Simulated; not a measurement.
GdCu: changes ranked by their effect on the pressure

```yaml
crystal:
  lattice:
    - [3.50200, 0.00000, 0.00000]
    - [0.00000, 3.50200, 0.00000]
    - [0.00000, 0.00000, 3.50200]
  atoms:
    - { symbol: Gd, position: [0.50000, 0.50000, 0.50000] }
    - { symbol: Cu, position: [0.00000, 0.00000, 0.00000] }
```

Atoms are numbered in the order listed.

The cell is COD entry 2310294, as deposited and not checked against the literature; nothing was relaxed.

Where the f shell is localised, expect the real compound to differ from this run without U.

The magnetic state is the one reached from the start moments; no search over orders was made, so it needn't be the ground state.

Computed with an electronic-structure code, DFT, PBE, all-electron LAPW, scalar-relativistic.

The runs use a Γ-centred 9×9×9 k mesh, Fermi–Dirac smearing of 0.05 eV, basis error target 0.25 meV/atom, spin-polarised from start moments Gd1 7 μB.

Spin–orbit coupling is off unless a change turns it on.

In this reference run the pressure is 0.5 GPa (positive in compression). Each change below is made alone, on the same k mesh, with fractional coordinates held unless an atom is moved; x, y and z are the Cartesian axes.

Problem. One change shifts the pressure by +1.4 GPa. Which?
A. xy engineering shear strain of +1.5 %
B. volume scaled by 0.98
C. volume scaled by 1.02
D. x and y strained by +1.5 %, z held

Solution. B. The others give: xy engineering shear strain of +1.5 %, 0.0 GPa; x and y strained by +1.5 %, z held, -1.9 GPa; volume scaled by 1.02, -1.3 GPa.

Cost: 5 timed runs behind this (inputs of 2 atoms) took 43 s to 2.7 min of wall time each (median 56 s), on one thread (processor not recorded). The program was a development build.
